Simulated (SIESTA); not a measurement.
**TlCrS2 in SIESTA: convergence with EnergyShift**

Input of the first run (EnergyShift 0.05); the others differ in this setting and in those tied to it:

File run.py:

```python
from ase import Atoms
from ase.calculators.siesta import Siesta
from ase.units import Ry, GPa

atoms = Atoms(
    ['Tl', 'Cr', 'S', 'S'],
    cell=[
        [1.769, 1.0213326262, 7.3066666667],
        [-1.769, 1.0213326262, 7.3066666667],
        [0.0, -2.0426652524, 7.3066666667],
    ],
    scaled_positions=[
        [0.834294, 0.838009, 0.832253],
        [0.008326, 0.001291, -0.006868],
        [0.397101, 0.360834, 0.405966],
        [0.609637, 0.608522, 0.610223],
    ],
    pbc=True,
)

fdf = {
    'SCFMustConverge': False,
    'DM.InitSpin': ['  1   0.000', '  2   3.000', '  3   0.000', '  4   0.000'],
    'OccupationFunction': 'FD',
    'ElectronicTemperature': '0.05 eV',
    'MaxSCFIterations': '200',
    'SCF.Mixer.Method': 'Pulay',
    'SCF.Mixer.Weight': '0.1',
    'SCF.Mixer.History': '10',
    'SCF.DM.Tolerance': '5.0e-05',
    'SCF.H.Tolerance': '1.0e-03 eV',
    'WriteForces': 'true',
    'Charge.Mulliken': 'end',
}
calc = Siesta(
    label="TlCrS2",
    command="siesta < PREFIX.fdf > PREFIX.out",
    pseudo_path="pseudos",
    pseudo_qualifier="",
    xc=('GGA', 'RPBE'),
    basis_set="DZP",
    mesh_cutoff=800 * Ry,
    energy_shift=0.05 * Ry,
    kpts=[5, 5, 5],
    spin="collinear",
    fdf_arguments=fdf,
)
atoms.calc = calc

print(f"energy = {atoms.get_potential_energy():.6f} eV")
free = atoms.get_potential_energy(force_consistent=True)
print(f"free energy = {free:.6f} eV")
print("forces (eV/A):")
print(atoms.get_forces(apply_constraint=False).round(6))
print("stress (GPa, Voigt order, tension positive):", (atoms.get_stress() / GPa).round(4))
```

Potentials or basis: PseudoDojo 0.4 standard (PBE files), DZP (energy shift 0.05 Ry).

Run with:

```bash
$ python run.py
```

The cell isn't the ideal one: atoms moved at random, drawn with an rms of 0.05 Å.

Hardware: 1 thread of Arm Neoverse V1 (shared host).

| EnergyShift | energy less the tightest run, at zero smearing (meV/atom) | pressure (GPa) | largest force (eV/Å) | largest site moment (μB) | SCF cycles | CPU time (s) | peak memory (GiB) |
| --- | --- | --- | --- | --- | --- | --- | --- |
| 0.05 | 1866.15 | -3.25 | 0.966 | 3.19 | 18 | 240 | 1 |
| 0.03 | 824.60 | 3.72 | 1.110 | 3.20 | 19 | 360 | 1.2 |
| 0.02 | 391.83 | 6.61 | 1.124 | 3.23 | 19 | 490 | 1.4 |
| 0.01 | 0.00 | 7.27 | 1.182 | 3.28 | 17 | 780 | 1.8 |
| 0.005 | timed out after 840 s | - | - | - | - | - | - |
| 0.003 | timed out after 550 s | - | - | - | - | - | - |

Not settled before the last step: the energy (to 1 meV/atom), the pressure (to 0.1 GPa), the largest force (to 0.005 eV/Å), the largest site moment (to 0.02 μB). The tightest run that finished is the yardstick and may itself not be fully converged.

Caveat, for the tightest run too: semicore shells carry a single zeta, which can move pressures by several GPa and volumes by a few percent; the potentials were made for another functional, which shifts forces and pressure; the basis of atomic orbitals isn't converged, which shifts pressures, moduli and gaps; a cell with one magnetic atom can't hold antiferromagnetic order, which such compounds often take.
